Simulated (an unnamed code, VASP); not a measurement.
**One calculation of BN, two programs**

```
B N
1.0
     0.00000    2.88310    2.14652
     1.24543    0.00000    2.14652
     1.24543    2.88310    0.00000
B N
1 1
Direct
  0.00033 0.00033 0.99967
  0.66637 0.66637 0.33363
```

Alike in both runs: functional PBEsol; k mesh 12 × 12 × 12; occupations gaussian, width 0.02 eV; no spin polarisation.

The unnamed code relaxed the structure, and its values are those at the end. VASP's run is a single point on that final structure, the one shown.

|  | VASP | unnamed code |
| --- | --- | --- |
| version | VASP 6.6.1 | unnamed code |
| potentials or method | VASP PAW PBE potentials, release 64 (B, N) | scalar-relativistic, plane waves, PAW |
| plane-wave cutoff (eV) | 520 | 420 |
| valence electrons in the cell | 8 | 8 |

VASP gave:

| Item | Value |
| --- | --- |
| gap on the k mesh at the Fermi level (eV) | 2.43 |
| least direct gap on the mesh (eV) | 4.51 |
| pressure (GPa) | 10.4 |

Problem. Which values does the unnamed code return?

Solution. gap on the k mesh at the Fermi level (eV): 2.44; least direct gap on the mesh (eV): 4.52; pressure (GPa): 10.0.

Caveats: the PAW data sets were made with another functional, which shifts forces and pressure a little (VASP). PBEsol gaps usually lie below the measured ones, often by a third to a half. A k mesh can miss the band edges.

Time and hardware:

|  | unnamed code | VASP |
| --- | --- | --- |
| wall time | 30 s | not given |
| run on | 1 thread | 1 core |
| processor | not recorded | Intel Xeon 6975P-C (Granite Rapids) |
| launch command | `dft run input.yaml --threads 1 --pin off --max-ram 1331MiB --backend cpu --events-out ev --progress --plain --runs-dir out` | `mpirun -np 1 vasp_std > vasp.out` |

Each run was timed once on a host shared with other jobs, which can slow it. The unnamed code's time covers its whole relaxation, of 9 steps. The unnamed code was a development build.
